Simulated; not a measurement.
TiPd: hydrostatic pressure series

Theory: DFT r2SCAN, scalar-relativistic, plane waves, PAW. (500 eV cutoff, 14×14×14 k-mesh, Gaussian smearing of 0.10 eV, no spin polarisation)

The relaxed crystal:

```xyz
2
Lattice="3.1554 0.0000 0.0000 0.0000 3.1554 0.0000 0.0000 0.0000 3.1554" Properties=species:S:1:pos:R:3 pbc="T T T"
Ti    1.5777    1.5777    1.5777
Pd    0.0000    0.0000    0.0000
```

Cell and atoms are relaxed at each pressure within the symmetry of the start, at zero temperature, so transitions that lower the symmetry aren't seen. The k-mesh given is that at zero pressure and may differ at others. a, b and c are the lengths of the cell vectors above.

| P (GPa) | V (Å³/atom) | V/V0 | a (Å) | b (Å) | c (Å) |
| --- | --- | --- | --- | --- | --- |
| -2 | 15.91 | 1.013 | 3.169 | 3.169 | 3.169 |
| 0 | 15.71 | 1.000 | 3.155 | 3.155 | 3.155 |
| 2 | 15.52 | 0.988 | 3.143 | 3.143 | 3.143 |
| 5 | 15.27 | 0.972 | 3.125 | 3.125 | 3.125 |
| 10 | 14.88 | 0.948 | 3.099 | 3.099 | 3.099 |
| 20 | 14.24 | 0.907 | 3.054 | 3.054 | 3.054 |
| 40 | 13.28 | 0.846 | 2.984 | 2.984 | 2.984 |

(1) What bulk modulus and pressure derivative fit these points?

Answers

(1) A third-order Birch–Murnaghan fit gives B0 = 165 GPa and B0' = 4.4.

Cost: 7 of the runs behind this (inputs of 2 atoms) took 37 to 63 s of wall time each (median 60 s), on one thread of Arm Neoverse N1 or Arm Neoverse V2. Of these: r2SCAN cell relaxation, 37 s. Launch command: `dft run input.yaml --threads 1 --pin off --max-ram 2560MiB --backend cpu --events-out ev --progress --plain --runs-dir out`. The hosts were shared, and the program was a development build.
